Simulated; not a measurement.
A run of the program is set up as follows.

The input input.yaml:

```yaml
crystal:
  lattice:
    - [1.654122, -2.341613, 0.0]
    - [1.654122, 2.341613, 0.0]
    - [0.0, 0.0, 4.162423]
  atoms:
    - { symbol: Ta, position: [0.5, 0.5, 0.5] }
    - { symbol: Ru, position: [0.0, 0.0, 0.0] }
kpoints:
  mp_grid: { grid: [10, 10, 7] }
  band_path:
    path:
      - [0.0, 0.0, 0.0]
      - [0.374751232, 0.374751232, 0.0]
      - [0.0, 0.5, 0.0]
      - [0.0, 0.5, 0.5]
      - [0.374751232, 0.374751232, 0.5]
      - [0.0, 0.0, 0.5]
      - [0.0, 0.0, 0.0]
      - [-0.5, 0.5, 0.0]
    npoints: 10
scf:
  occupations: { method: fermi_dirac, width: 0.05 }
hamiltonian:
  xc: r2scan
  pseudopotentials: { kind: all_electron, lapw: { basis_error: 0.001 } }
output:
  forces: true
  stress: true
  eigenvalues: true
```

Potentials or basis: all-electron LAPW, scalar-relativistic.

The run is started by

```console
$ dft run input.yaml --threads 1 --pin off --max-ram 3072MiB --backend cpu --events-out ev --progress --plain --runs-dir out
```

Question: What does it give for the band gap along the path?

Answer: None (metal or under the smearing width).

Question: Estimate the pressure.

Answer: -5.1 GPa.

Levels at the corners of the path, in eV from the Fermi level:
```
point  band 35  band 36  band 37  band 38  band 39  band 40
    Γ    -2.84    -1.68    -0.33    -0.27     1.07     2.46
    X    -3.95    -1.65     1.27     1.67     2.50     3.17
    S    -2.82    -1.95    -1.53    -0.81     0.00     3.06
    R    -3.20    -0.28     0.64     0.84     1.09     2.46
    A    -3.29    -2.95    -2.48     1.01     1.46     3.46
    Z    -2.00    -1.36    -1.18    -0.78    -0.50     0.20
    Γ    -2.84    -1.68    -0.33    -0.27     1.07     2.46
    Y    -4.34     0.41     1.17     2.01     3.28     4.27
```

Caveat: spin-orbit coupling is left out, which moves the levels of the heavy elements.

Time and hardware: the r2SCAN band structure behind this (2 atoms in its input) took 26 s of wall time on one thread of AMD EPYC 9R45 (Zen 5), with a peak memory of 0.79 GiB. The host was shared with other jobs. The program was a development build.
